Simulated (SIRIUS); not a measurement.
# NbRh: equation of state with PBEsol

NbRh:

```xyz
2
Lattice="2.8420 0.0000 0.0000 0.0000 2.8420 0.0000 0.0000 0.0000 3.8090" Properties=species:S:1:pos:R:3 pbc="T T T"
Rh    1.4210    1.4210    1.9045
Nb    0.0000    0.0000    0.0000
```

```json
{
  "Program": "SIRIUS 7.12.0",
  "Task": "equation of state",
  "Functional": "PBEsol",
  "Potentials or basis": "PseudoDojo 0.4.1 PBEsol standard (scalar relativistic)",
  "Cutoff": "1202 eV",
  "Density cutoff": "4809 eV",
  "k mesh": "9 × 9 × 7",
  "Occupations": "fermi-dirac, width 0.05 eV",
  "Spin": "no spin polarisation"
}
```

| Quantity | Value |
| --- | --- |
| Equilibrium volume | 15.33 Å³/atom |
| Bulk modulus at fixed shape and positions | 243 GPa |
| Pressure derivative of the bulk modulus | 4.4 |

Energy against volume, from the lowest point:
```tsv
volume (Å³/atom)	energy (meV/atom)
14.460	41.94
14.767	16.89
15.075	3.30
15.383	0.00
15.690	5.92
15.998	20.11
16.306	41.71
```

All runs of the series together: 2.2 min on 4 threads of Intel(R) Xeon(R) 6975P-C (Granite Rapids), on a shared host.

Caveat: the cell was scaled at fixed shape and fractional positions, which overstates the stiffness of a crystal with free parameters, most of all of layers and chains.
